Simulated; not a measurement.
CsBr: tetragonal deformation path

Theory: DFT PBE, scalar-relativistic, plane waves, PAW. Settings: plane waves to 420 eV, k-mesh 6×6×6 (Γ-centred), Gaussian smearing 0.05 eV. No spin polarisation. Energies are free energies at this smearing, counted from the undisturbed cell; pressure is positive in compression.

The undisturbed cell (as given, not relaxed at this level; it stands at 1.1 GPa):

```
Cs Br
1.0
     4.28600    0.00000    0.00000
     0.00000    4.28600    0.00000
     0.00000    0.00000    4.28600
Cs Br
1 1
Direct
  0.00000 0.00000 0.00000
  0.50000 0.50000 0.50000
```

At fixed volume and fractional coordinates, lengths along (0.000, 0.000, 1.000) are scaled against those across it; ρ is that ratio over its starting value.

```tsv
ρ	ΔE (meV/atom)
0.650	533.7
0.707	301.7
0.780	136.2
0.850	53.7
0.920	13.4
0.960	3.2
1.000	0.0
1.050	4.5
1.100	17.1
1.200	63.9
1.300	137.5
1.414	252.4
1.500	360.3
```

Task: Predict the pressure (GPa) at each point.

Result:
```
    ρ  pressure (GPa)
0.650             3.4
0.707             2.0
0.780             1.3
0.850             1.1
0.920             1.0
0.960             1.1
1.000             1.1
1.050             1.0
1.100             1.0
1.200             0.9
1.300             0.9
1.414             0.8
1.500             0.8
```

Timing: 13 of the runs behind this (PBE single point; inputs of 2 atoms) took 1.6 to 4.5 s of wall time each (median 3 s), on one thread of Arm Neoverse V1. Launch command: `dft run input.yaml --threads 1 --pin off --max-ram 2560MiB --backend cpu --events-out ev --progress --plain --runs-dir out`. The hosts were shared with other jobs. The program was a development build.
